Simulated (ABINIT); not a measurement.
# ScF3 (Pm-3m) in ABINIT: settings compared

The runs below take ScF3 through band structure, with PBEsol, SOGGA, BLYP.

Everything below comes from runs of ABINIT 10.8.3 (patched build). Logs are shortened: lines on timing, memory, paths and dates and some standing lists are left out, and cuts for length are marked. The log counts tension as positive stress, the text compression.

### 1 The crystal as given

The structure is cubic, space group Pm-3m (No. 221). Conventional cell: a = 4.012 Å, b = 4.012 Å, c = 4.012 Å, α = 90.00°, β = 90.00°, γ = 90.00°. Sc (site symmetry m-3m) has 6 F at 2.01 Å as nearest neighbours. F (site symmetry 4/mmm) is surrounded by 2 Sc at 2.01 Å.

### 2 Band structure, PBEsol

File run.abi:

```
# Datasets: ground state, then fixed potential
ndtset 2

# Pseudopotentials
pp_dirpath "./"
pseudos "Sc.GGA_PBE-JTH.xml, F.GGA_PBE-JTH.xml"

# Structure
acell 4.01245 4.01245 4.01245 Angstrom
rprim
     1.0000000000     0.0000000000     0.0000000000
     0.0000000000     1.0000000000     0.0000000000
     0.0000000000     0.0000000000     1.0000000000
ntypat 2
znucl 21 9
natom 4
typat 1 2 2 2
xred
     0.0000000000     0.0000000000     0.0000000000
     0.0000000000     0.0000000000     0.5000000000
     0.0000000000     0.5000000000     0.0000000000
     0.5000000000     0.0000000000     0.0000000000

# Plane-wave basis
ecut 23.0
pawecutdg 45.0

# Exchange and correlation
ixc -116133

# Bands and occupations
occopt 3
tsmear 0.00183747

# SCF cycle
nstep 100

# Output
iomode 3
prtwf 0
prteig 0
prtebands 0
prtden1 1

# Dataset 1
kptopt1 1
ngkpt1 7 7 7
nshiftk1 1
shiftk1 0.0 0.0 0.0
nband1 20
tolvrs1 1.0e-9

# Dataset 2: bands along G-X-M-G-R-X
iscf2 -2
getden2 1
nband2 24
nbdbuf2 2
tolwfr2 1.0e-12
kptopt2 -5
ndivsm2 5
prteig2 1
prtvol2 -3
kptbounds2
     0.0000000000     0.0000000000     0.0000000000
     0.0000000000     0.5000000000     0.0000000000
     0.5000000000     0.5000000000     0.0000000000
     0.0000000000     0.0000000000     0.0000000000
     0.5000000000     0.5000000000     0.5000000000
     0.0000000000     0.5000000000     0.0000000000
```

Potentials or basis: JTH PAW PBE v2.0.

Run with:

```sh
$ abinit run.abi > log 2>&1
```

run.abo:

```text
.Version 10.8.3 of ABINIT
 DATASET    1 : space group Pm -3 m (#221); Bravais cP (primitive cubic)
================================================================================
 Values of the parameters that define the memory need for DATASET  1.
     intxc =       0    ionmov =       0      iscf =      17    lmnmax =      18
     lnmax =       6     mgfft =      36  mpssoang =       3    mqgrid =    3001
     natom =       4  nloc_mem =       2    nspden =       1   nspinor =       1
    nsppol =       1      nsym =      48    n1xccc =       1    ntypat =       2
    occopt =       3   xclevel =       2
       mpw =        2308          nfft =       46656          nkpt =          20
 PAW method is used; the additional fine FFT grid is defined by:
   mgfftf=        48    nfftf =    110592
================================================================================
================================================================================

 DATASET    2 : space group Pm -3 m (#221); Bravais cP (primitive cubic)
================================================================================
 Values of the parameters that define the memory need for DATASET  2.
     intxc =       0    ionmov =       0      iscf =      -2    lmnmax =      18
     lnmax =       6     mgfft =      36  mpssoang =       3    mqgrid =    3001
     natom =       4  nloc_mem =       2    nspden =       1   nspinor =       1
    nsppol =       1      nsym =      48    n1xccc =       1    ntypat =       2
    occopt =       3   xclevel =       2
       mpw =        2314          nfft =       46656          nkpt =          34
 PAW method is used; the additional fine FFT grid is defined by:
   mgfftf=        48    nfftf =    110592
================================================================================
================================================================================

--------------------------------------------------------------------------------
------------- Echo of variables that govern the present computation ------------
--------------------------------------------------------------------------------
 -outvars: echo values of preprocessed input variables --------
            acell      7.5824315939E+00  7.5824315939E+00  7.5824315939E+00 Bohr
              amu      4.49559100E+01  1.89984032E+01
             ecut      2.30000000E+01 Hartree
           getden1          0
           getden2          1
             iscf1         17
             iscf2         -2
[... 629 lines left out ...]
 Mean square residual over all n,k,spin=   51.209E-14; max=  99.867E-14
 reduced coordinates (array xred) for    4 atoms
       0.000000000000      0.000000000000      0.000000000000
       0.000000000000      0.000000000000      0.500000000000
       0.000000000000      0.500000000000      0.000000000000
       0.500000000000      0.000000000000      0.000000000000

 cartesian coordinates (angstrom) at end:
    1      0.00000000000000     0.00000000000000     0.00000000000000
    2      0.00000000000000     0.00000000000000     2.00622500000000
    3      0.00000000000000     2.00622500000000     0.00000000000000
    4      2.00622500000000     0.00000000000000     0.00000000000000
 length scales=  7.582431593899  7.582431593899  7.582431593899 bohr
              =  4.012450000000  4.012450000000  4.012450000000 angstroms
 Eigenvalues (hartree) for nkpt=  34  k points:
 kpt#   1, nband= 24, wtk=  1.00000, kpt=  0.0000  0.0000  0.0000 (reduced coord)
  -1.76746   -0.98718   -0.98718   -0.98718   -0.82050   -0.81057   -0.81057   -0.15085
  -0.15085   -0.15085   -0.10887   -0.10887   -0.10887   -0.10693   -0.10693   -0.10693
   0.14335    0.14335    0.14335    0.20379    0.20563    0.20563    0.50825    0.50825
 kpt#   2, nband= 24, wtk=  1.00000, kpt=  0.0000  0.1000  0.0000 (reduced coord)
  -1.76745   -0.98893   -0.98716   -0.98716   -0.81943   -0.81055   -0.80838   -0.15453
  -0.15043   -0.15043   -0.11135   -0.11028   -0.11028   -0.10930   -0.10735   -0.10735
   0.14349    0.14653    0.14653    0.20573    0.20793    0.21332    0.47936    0.51193
 kpt#   3, nband= 24, wtk=  1.00000, kpt=  0.0000  0.2000  0.0000 (reduced coord)
  -1.76740   -0.99328   -0.98712   -0.98712   -0.81803   -0.81050   -0.80142   -0.16572
  -0.14916   -0.14916   -0.12017   -0.11494   -0.11494   -0.11042   -0.10749   -0.10749
   0.14385    0.15480    0.15480    0.20598    0.21837    0.23368    0.43728    0.52212
 kpt#   4, nband= 24, wtk=  1.00000, kpt=  0.0000  0.3000  0.0000 (reduced coord)
  -1.76734   -0.99826   -0.98707   -0.98707   -0.81734   -0.81044   -0.79199   -0.18150
  -0.14707   -0.14707   -0.12730   -0.12121   -0.12121   -0.11178   -0.10744   -0.10744
   0.14429    0.16499    0.16499    0.20629    0.23286    0.25886    0.39715    0.53707
 kpt#   5, nband= 24, wtk=  1.00000, kpt=  0.0000  0.4000  0.0000 (reduced coord)
[... 105 lines left out ...]
  -0.16446   -0.16310   -0.15717   -0.15158   -0.13701   -0.10399   -0.10339   -0.09730
   0.16865    0.18566    0.18670    0.24670    0.28002    0.32327    0.36718    0.47555
 kpt#  32, nband= 24, wtk=  1.00000, kpt=  0.1429  0.5000  0.1429 (reduced coord)
  -1.76721   -1.00331   -0.99042   -0.99034   -0.80997   -0.80462   -0.78120   -0.19980
  -0.15330   -0.15181   -0.14974   -0.14285   -0.12275   -0.11179   -0.10726   -0.10303
   0.15672    0.18075    0.18140    0.22633    0.26658    0.30964    0.35389    0.51511
 kpt#  33, nband= 24, wtk=  1.00000, kpt=  0.0714  0.5000  0.0714 (reduced coord)
  -1.76726   -1.00337   -0.98793   -0.98791   -0.81511   -0.80885   -0.78125   -0.19992
  -0.14569   -0.14500   -0.14101   -0.13434   -0.12121   -0.11160   -0.10944   -0.10776
   0.14802    0.17753    0.17772    0.21188    0.25607    0.30088    0.34612    0.53753
 kpt#  34, nband= 24, wtk=  1.00000, kpt=  0.0000  0.5000  0.0000 (reduced coord)
  -1.76728   -1.00339   -0.98702   -0.98702   -0.81696   -0.81037   -0.78127   -0.19997
  -0.14297   -0.14297   -0.13273   -0.12974   -0.12974   -0.11329   -0.10734   -0.10734
   0.14480    0.17641    0.17641    0.20662    0.25208    0.29788    0.34357    0.56216

== END DATASET(S) ==============================================================
================================================================================

 -outvars: echo values of variables after computation  --------
            acell      7.5824315939E+00  7.5824315939E+00  7.5824315939E+00 Bohr
           etotal1    -1.2024662626E+02
            fcart1    -0.0000000000E+00 -0.0000000000E+00 -0.0000000000E+00
                      -0.0000000000E+00 -0.0000000000E+00 -0.0000000000E+00
                      -0.0000000000E+00 -0.0000000000E+00 -0.0000000000E+00
                      -0.0000000000E+00 -0.0000000000E+00 -0.0000000000E+00
           strten1    -3.0965672526E-05 -3.0965672526E-05 -3.0965672526E-05
                       0.0000000000E+00  0.0000000000E+00  0.0000000000E+00
           xangst      0.0000000000E+00  0.0000000000E+00  0.0000000000E+00
                       0.0000000000E+00  0.0000000000E+00  2.0062250000E+00
                       0.0000000000E+00  2.0062250000E+00  0.0000000000E+00
                       2.0062250000E+00  0.0000000000E+00  0.0000000000E+00
             xred      0.0000000000E+00  0.0000000000E+00  0.0000000000E+00
                       0.0000000000E+00  0.0000000000E+00  5.0000000000E-01
                       0.0000000000E+00  5.0000000000E-01  0.0000000000E+00
                       5.0000000000E-01  0.0000000000E+00  0.0000000000E+00
 Calculation completed.
```

It took 1.7 min on 1 thread of Arm Neoverse V2, shared host; peak memory 0.15 GiB.

What came out:

```
Free energy             : -3272.0774 eV
Pressure                : 0.9 GPa
Band gap on the k mesh  : 6.31 eV, indirect (least direct gap 6.81 eV)
Band gap along the path : 6.28 eV, indirect (least direct gap 6.81 eV)
```

Levels at the corners of the path, in eV from the valence-band top:
```tsv
point	band 12	band 13	band 14	band 15	band 16	band 17	band 18	band 19	band 20	band 21
Γ	-0.58	-0.58	-0.53	-0.53	-0.53	6.28	6.28	6.28	7.93	7.98
X	-1.15	-1.15	-0.70	-0.54	-0.54	6.32	7.18	7.18	8.00	9.24
M	-1.13	-1.13	-0.94	-0.94	0.00	7.22	7.22	7.86	8.67	10.80
Γ	-0.58	-0.58	-0.53	-0.53	-0.53	6.28	6.28	6.28	7.93	7.98
R	-2.25	-2.25	0.00	0.00	0.00	7.90	7.90	7.90	10.81	10.81
X	-1.15	-1.15	-0.70	-0.54	-0.54	6.32	7.18	7.18	8.00	9.24
```

Caveat: the PAW data sets were made with another functional, which shifts forces and pressure a little; the atomic spheres overlap. PBEsol gaps usually lie below the measured ones, often by a third to a half.

### 3 Band structure, SOGGA

Changes to run.abi since step 2:

```diff
@@ -28,3 +28,3 @@
 # Exchange and correlation
-ixc -116133
+ixc -150130
 
@@ -32,3 +32,3 @@
 occopt 3
-tsmear 0.00183747
+tsmear 0.05 eV
 
@@ -42,3 +42,7 @@
 prtebands 0
+enunit 2
 prtden1 1
+prtvha1 1
+prtvclmb1 1
+prtpot1 1
 
@@ -59,3 +63,3 @@
 kptopt2 -5
-ndivsm2 5
+ndivsm2 6
 prteig2 1
```

Potentials or basis: JTH PAW PBE v2.0.

Run with:

```sh
$ abinit run.abi > log 2>&1
```

run.abo:

```text
.Version 10.8.3 of ABINIT
 DATASET    1 : space group Pm -3 m (#221); Bravais cP (primitive cubic)
================================================================================
 Values of the parameters that define the memory need for DATASET  1.
     intxc =       0    ionmov =       0      iscf =      17    lmnmax =      18
     lnmax =       6     mgfft =      36  mpssoang =       3    mqgrid =    3001
     natom =       4  nloc_mem =       2    nspden =       1   nspinor =       1
    nsppol =       1      nsym =      48    n1xccc =       1    ntypat =       2
    occopt =       3   xclevel =       2
       mpw =        2308          nfft =       46656          nkpt =          20
 PAW method is used; the additional fine FFT grid is defined by:
   mgfftf=        48    nfftf =    110592
================================================================================
================================================================================

 DATASET    2 : space group Pm -3 m (#221); Bravais cP (primitive cubic)
================================================================================
 Values of the parameters that define the memory need for DATASET  2.
     intxc =       0    ionmov =       0      iscf =      -2    lmnmax =      18
     lnmax =       6     mgfft =      36  mpssoang =       3    mqgrid =    3001
     natom =       4  nloc_mem =       2    nspden =       1   nspinor =       1
    nsppol =       1      nsym =      48    n1xccc =       1    ntypat =       2
    occopt =       3   xclevel =       2
       mpw =        2316          nfft =       46656          nkpt =          39
 PAW method is used; the additional fine FFT grid is defined by:
   mgfftf=        48    nfftf =    110592
================================================================================
================================================================================

--------------------------------------------------------------------------------
------------- Echo of variables that govern the present computation ------------
--------------------------------------------------------------------------------
 -outvars: echo values of preprocessed input variables --------
            acell      7.5824315939E+00  7.5824315939E+00  7.5824315939E+00 Bohr
              amu      4.49559100E+01  1.89984032E+01
             ecut      2.30000000E+01 Hartree
           enunit           2
           getden1          0
           getden2          1
             iscf1         17
             iscf2         -2
              ixc     -150130
           jdtset        1    2
           kptopt1          1
           kptopt2         -5
         kptrlatt        7    0    0      0    7    0      0    0    7
          kptrlen1     5.30770212E+01
          kptrlen2     3.00000000E+01
[... 688 lines left out ...]
 Eigenvalues (hartree) for nkpt=  39  k points:
 kpt#   1, nband= 24, wtk=  1.00000, kpt=  0.0000  0.0000  0.0000 (reduced coord)
  -1.76358   -0.98313   -0.98313   -0.98313   -0.81687   -0.80696   -0.80696   -0.14649
  -0.14649   -0.14649   -0.10451   -0.10451   -0.10451   -0.10258   -0.10258   -0.10258
   0.14786    0.14786    0.14786    0.20709    0.21004    0.21004    0.51279    0.51279
 kpt#   2, nband= 24, wtk=  1.00000, kpt=  0.0000  0.0833  0.0000 (reduced coord)
  -1.76356   -0.98437   -0.98312   -0.98312   -0.81607   -0.80694   -0.80546   -0.14904
  -0.14620   -0.14620   -0.10575   -0.10544   -0.10544   -0.10481   -0.10292   -0.10292
   0.14796    0.15009    0.15009    0.21011    0.21020    0.21526    0.49033    0.51535
 kpt#   3, nband= 24, wtk=  1.00000, kpt=  0.0000  0.1667  0.0000 (reduced coord)
  -1.76353   -0.98763   -0.98309   -0.98309   -0.81478   -0.80691   -0.80057   -0.15688
  -0.14531   -0.14531   -0.11288   -0.10874   -0.10874   -0.10563   -0.10313   -0.10313
   0.14822    0.15617    0.15617    0.21030    0.21792    0.23010    0.45525    0.52308
 kpt#   4, nband= 24, wtk=  1.00000, kpt=  0.0000  0.2500  0.0000 (reduced coord)
  -1.76348   -0.99181   -0.98305   -0.98305   -0.81399   -0.80686   -0.79309   -0.16914
  -0.14385   -0.14385   -0.11978   -0.11364   -0.11364   -0.10673   -0.10312   -0.10312
   0.14858    0.16444    0.16444    0.21056    0.22918    0.25005    0.42065    0.53346
 kpt#   5, nband= 24, wtk=  1.00000, kpt=  0.0000  0.3333  0.0000 (reduced coord)
[... 124 lines left out ...]
  -1.76327   -0.99928   -0.98846   -0.98836   -0.80193   -0.79736   -0.77746   -0.19545
  -0.15565   -0.15418   -0.15021   -0.14401   -0.12720   -0.10201   -0.10117   -0.09494
   0.16850    0.18825    0.18917    0.24313    0.27948    0.32036    0.36581    0.49253
 kpt#  37, nband= 24, wtk=  1.00000, kpt=  0.1250  0.5000  0.1250 (reduced coord)
  -1.76333   -0.99935   -0.98565   -0.98558   -0.80788   -0.80226   -0.77752   -0.19559
  -0.14666   -0.14529   -0.14332   -0.13627   -0.11515   -0.10971   -0.10326   -0.10025
   0.15867    0.18434    0.18487    0.22649    0.26804    0.30968    0.35577    0.52727
 kpt#  38, nband= 24, wtk=  1.00000, kpt=  0.0625  0.5000  0.0625 (reduced coord)
  -1.76337   -0.99939   -0.98368   -0.98366   -0.81191   -0.80558   -0.77756   -0.19568
  -0.14071   -0.14015   -0.13551   -0.12906   -0.11807   -0.10627   -0.10583   -0.10334
   0.15180    0.18184    0.18199    0.21511    0.25964    0.30294    0.34987    0.54433
 kpt#  39, nband= 24, wtk=  1.00000, kpt=  0.0000  0.5000  0.0000 (reduced coord)
  -1.76339   -0.99941   -0.98297   -0.98297   -0.81334   -0.80676   -0.77757   -0.19572
  -0.13861   -0.13861   -0.12839   -0.12538   -0.12538   -0.10892   -0.10299   -0.10299
   0.14931    0.18098    0.18098    0.21105    0.25655    0.30064    0.34793    0.56590
 Eigenvalues (   eV  ) for nkpt=  39  k points:
 kpt#   1, nband= 24, wtk=  1.00000, kpt=  0.0000  0.0000  0.0000 (reduced coord)
 -47.98934  -26.75234  -26.75234  -26.75234  -22.22821  -21.95838  -21.95838   -3.98614
  -3.98614   -3.98614   -2.84384   -2.84384   -2.84384   -2.79137   -2.79137   -2.79137
   4.02353    4.02353    4.02353    5.63519    5.71560    5.71560   13.95367   13.95368
 kpt#   2, nband= 24, wtk=  1.00000, kpt=  0.0000  0.0833  0.0000 (reduced coord)
 -47.98900  -26.78611  -26.75205  -26.75205  -22.20647  -21.95802  -21.91770   -4.05555
  -3.97817   -3.97817   -2.87773   -2.86930   -2.86930   -2.85200   -2.80070   -2.80070
   4.02614    4.08425    4.08425    5.71751    5.71986    5.85743   13.34251   14.02341
 kpt#   3, nband= 24, wtk=  1.00000, kpt=  0.0000  0.1667  0.0000 (reduced coord)
 -47.98807  -26.87481  -26.75124  -26.75124  -22.17129  -21.95704  -21.78472   -4.26898
  -3.95418   -3.95418   -3.07149   -2.95902   -2.95902   -2.87423   -2.80620   -2.80620
   4.03329    4.24956    4.24956    5.72267    5.92996    6.26140   12.38811   14.23368
 kpt#   4, nband= 24, wtk=  1.00000, kpt=  0.0000  0.2500  0.0000 (reduced coord)
 -47.98679  -26.98855  -26.75014  -26.75014  -22.14986  -21.95573  -21.58101   -4.60250
  -3.91427   -3.91427   -3.25928   -3.09226   -3.09226   -2.90439   -2.80594   -2.80594
   4.04309    4.47454    4.47454    5.72955    6.23625    6.80414   11.44636   14.51628
 kpt#   5, nband= 24, wtk=  1.00000, kpt=  0.0000  0.3333  0.0000 (reduced coord)
[... 125 lines left out ...]
  -4.23548   -4.19543   -4.08753   -3.91875   -3.46136   -2.77594   -2.75305   -2.58351
   4.58524    5.12245    5.14756    6.61595    7.60504    8.71753    9.95425   13.40240
 kpt#  37, nband= 24, wtk=  1.00000, kpt=  0.1250  0.5000  0.1250 (reduced coord)
 -47.98275  -27.19368  -26.82083  -26.81910  -21.98353  -21.83056  -21.15736   -5.32223
  -3.99084   -3.95348   -3.89987   -3.70801   -3.13342   -2.98538   -2.80977   -2.72801
   4.31774    5.01624    5.03053    6.16299    7.29382    8.42684    9.68090   14.34772
 kpt#  38, nband= 24, wtk=  1.00000, kpt=  0.0625  0.5000  0.0625 (reduced coord)
 -47.98385  -27.19488  -26.76727  -26.76674  -22.09324  -21.92106  -21.15844   -5.32481
  -3.82881   -3.81375   -3.68741   -3.51183   -3.21284   -2.89188   -2.87965   -2.81192
   4.13062    4.94805    4.95217    5.85332    7.06526    8.24341    9.52042   14.81196
 kpt#  39, nband= 24, wtk=  1.00000, kpt=  0.0000  0.5000  0.0000 (reduced coord)
 -47.98424  -27.19528  -26.74794  -26.74794  -22.13212  -21.95305  -21.15878   -5.32570
  -3.77187   -3.77187   -3.49380   -3.41177   -3.41177   -2.96391   -2.80239   -2.80239
   4.06283    4.92465    4.92465    5.74283    6.98108    8.18096    9.46755   15.39896

== END DATASET(S) ==============================================================
================================================================================

 -outvars: echo values of variables after computation  --------
            acell      7.5824315939E+00  7.5824315939E+00  7.5824315939E+00 Bohr
           etotal1    -1.2009584651E+02
            fcart1    -0.0000000000E+00 -0.0000000000E+00 -0.0000000000E+00
                      -0.0000000000E+00 -0.0000000000E+00 -0.0000000000E+00
                      -0.0000000000E+00 -0.0000000000E+00 -0.0000000000E+00
                      -0.0000000000E+00 -0.0000000000E+00 -0.0000000000E+00
           strten1    -2.6970025075E-05 -2.6970025075E-05 -2.6970025075E-05
                       0.0000000000E+00  0.0000000000E+00  0.0000000000E+00
           xangst      0.0000000000E+00  0.0000000000E+00  0.0000000000E+00
                       0.0000000000E+00  0.0000000000E+00  2.0062250000E+00
                       0.0000000000E+00  2.0062250000E+00  0.0000000000E+00
                       2.0062250000E+00  0.0000000000E+00  0.0000000000E+00
             xred      0.0000000000E+00  0.0000000000E+00  0.0000000000E+00
                       0.0000000000E+00  0.0000000000E+00  5.0000000000E-01
                       0.0000000000E+00  5.0000000000E-01  0.0000000000E+00
                       5.0000000000E-01  0.0000000000E+00  0.0000000000E+00
 Calculation completed.
```

It took 1.8 min on 1 thread of Arm Neoverse V2, shared host; peak memory 0.15 GiB.

What came out:

| Item | Value |
| --- | --- |
| Free energy | -3267.9745 eV |
| Pressure | 0.8 GPa |
| Band gap on the k mesh | 6.32 eV, indirect (least direct gap 6.81 eV) |
| Band gap along the path | 6.28 eV, indirect (least direct gap 6.81 eV) |

Levels at the corners of the path, in eV from the valence-band top:
```tsv
point	band 14	band 15	band 16	band 17	band 18	band 19
Γ	-0.53	-0.53	-0.53	6.28	6.28	6.28
X	-0.70	-0.54	-0.54	6.32	7.19	7.19
M	-0.94	-0.94	0.00	7.22	7.22	7.86
Γ	-0.53	-0.53	-0.53	6.28	6.28	6.28
R	0.00	0.00	0.00	7.90	7.90	7.90
X	-0.70	-0.54	-0.54	6.32	7.19	7.19
```

Caveat: the PAW data sets were made with another functional, which shifts forces and pressure a little; the atomic spheres overlap.

[end of part 1 of 2]
